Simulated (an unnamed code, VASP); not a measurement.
# Two plane-wave programs on AgI

```
I Ag
1.0
     0.00000    3.06380    3.06380
     3.06380    0.00000    3.06380
     3.06380    3.06380    0.00000
I Ag
1 1
Cartesian
  3.0638 3.0638 3.0638
  0.0000 0.0000 0.0000
```

Change from the starting cell: volume scaled by 0.98.

Alike in both runs: task single point; functional PBE; k mesh 8 × 8 × 8; occupations fermi-dirac, width 0.05 eV; no spin polarisation.

|  | VASP | unnamed code |
| --- | --- | --- |
| version | VASP 6.6.1 | unnamed code |
| potentials or method | VASP PAW PBE potentials, release 64 (I, Ag) | unnamed-code PAW |
| plane-wave cutoff (eV) | 520 | 420 |
| valence electrons in the cell | 18 | 36 |

The unnamed code gave:

| Property | Result |
| --- | --- |
| gap on the k mesh at the Fermi level (eV) | 0.68 |
| least direct gap on the mesh (eV) | 2.33 |
| pressure (GPa) | 0.5 |

Question: What did VASP give for the same quantities?

Answer: gap on the k mesh at the Fermi level (eV): 0.69; least direct gap on the mesh (eV): 2.33; pressure (GPa): 0.5.

The functional is the same, so the differences come from potentials, cutoffs and numerics. The two sets of potentials don't hold the same shells in valence.

Caveats: spin-orbit coupling is left out, which moves the levels of the heavy elements. A k mesh can miss the band edges.

Run times:

- unnamed code: 1.8 s of wall time on 1 thread of an Intel Xeon at 2.3 GHz, started by `dft run input.yaml --threads 1 --pin off --max-ram 3584MiB --backend cpu --events-out ev --progress --plain --runs-dir out`.

Each run was timed once on a host shared with other jobs, which can slow it. A time includes anything else that the run computed. The unnamed code was a development build.
